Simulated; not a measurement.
Runs of the program on Nb. The structure is cubic, space group Fm-3m (No. 225). The conventional cell has a = 4.230 Å, b = 4.230 Å, c = 4.230 Å, α = 90.00°, β = 90.00°, γ = 90.00°. Nb (site symmetry m-3m) has 12 Nb at 2.99 Å as nearest neighbours. This isn't the form of Nb at room conditions, which is bcc.

```csv
task,level,cutoff (eV),pressure (GPa),V0 of scaled cells (Å³/atom),B0 (GPa)
band structure,LDA,200,(a),-,-
equation of state,PBEsol,-,-,18.08,(b)
equation of state,r2SCAN,-,-,18.63,164
band structure,PBEsol,200,-7.4,-,-
```

Alike in all rows: potentials or basis all-electron LAPW, scalar-relativistic; no spin polarisation; cell as given; k mesh 11 × 11 × 11; smearing fermi-dirac 0.05 eV; basis error allowed 0.001 eV/atom.

Question: Estimate the missing entries.

Answer: (a) -11.0; (b) 178.

Runs at the PBE level aren't shown here.

Wall time of the runs: LDA band structure, 5.8 s; PBEsol band structure, 5.9 s; PBEsol equation of state, 28 s; r2SCAN equation of state, 38 s. They ran on one thread of Arm Neoverse V1. This isn't a like-for-like benchmark. The hosts were shared, and the program was a development build.
